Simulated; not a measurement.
**CaTa2O6: ¹⁷O NMR of the central transition**

Cell: a structure deposited in the COD, its atoms then relaxed with PBE in this cell.

```cif
data_CaTa2O6
_symmetry_space_group_name_H-M 'Pnma'
_symmetry_Int_Tables_number 62
_cell_length_a 11.0680
_cell_length_b 7.5050
_cell_length_c 5.3780
_cell_angle_alpha 90.000
_cell_angle_beta 90.000
_cell_angle_gamma 90.000
loop_
_atom_site_label
_atom_site_type_symbol
_atom_site_symmetry_multiplicity
_atom_site_Wyckoff_symbol
_atom_site_fract_x
_atom_site_fract_y
_atom_site_fract_z
Ca Ca 4 c 0.0417 0.2500 0.5422
Ta Ta 8 d 0.1413 0.9943 0.0390
O13 O 8 d 0.9752 0.0423 0.2297
O21 O 8 d 0.2113 0.0627 0.3727
O29 O 4 c 0.1461 0.2500 0.9469
O33 O 4 c 0.1220 0.7500 0.1678
```

One atom of each set is listed.

Method: Kohn–Sham DFT, PBE, plane waves and PAW, scalar-relativistic, 420 eV cutoff, Γ-centred 2×3×4 k-points, Fermi–Dirac smearing 0.02 eV.

¹⁷O has I = 5/2 and Q = -25.58 mb (Pyykkö 2018); at 9.4 T its Larmor frequency is ν₀ = 54.3 MHz. Only the quadrupole interaction is simulated: positions count from each site's isotropic chemical shift, and J coupling is left out, as are shift anisotropy and dipolar coupling, which fast spinning averages.

(1) Simulate the second-order pattern (fast magic-angle spinning, Gaussian broadening 0.01 kHz) of site O33 (2 Ta at 1.97 Å, 1 Ca at 2.39 Å).

Answers

(1) The calculation gives C_Q = -1.10 MHz and η = 0.41, so ν_Q = 0.164 MHz and the centre of gravity lies at -2.58 ppm (-0.140 kHz).

(offset (kHz), height): (-0.3575, 0), (-0.3458, 1), (-0.3342, 8), (-0.3225, 9), (-0.3109, 9), (-0.2992, 9), (-0.2876, 10), (-0.2760, 10), (-0.2643, 13), (-0.2527, 30), (-0.2410, 36), (-0.2294, 40), (-0.2177, 45), (-0.2061, 53), (-0.1945, 86), (-0.1828, 100), (-0.1712, 77), (-0.1595, 70), (-0.1479, 68), (-0.1362, 68), (-0.1246, 70), (-0.1130, 77), (-0.1013, 95), (-0.0897, 99), (-0.0780, 75), (-0.0664, 65), (-0.0547, 58), (-0.0431, 53), (-0.0315, 49), (-0.0198, 34), (-0.0082, 3), (0.0035, 0)

Without spin–orbit coupling the gradients at and beside Ta can be off by some per cent, at some sites by more.

Timing: the run behind this (36 atoms in its input) needed 96 s on 4 threads of Intel Xeon 6975P-C (Granite Rapids), with a peak memory of 2.4 GiB. Launch command: `dft run input.yaml --threads 4 --pin off --max-ram 8192MiB --backend cpu --events-out ev --progress --plain --runs-dir out`. The host was shared, so the time is rough. The program was a development build.
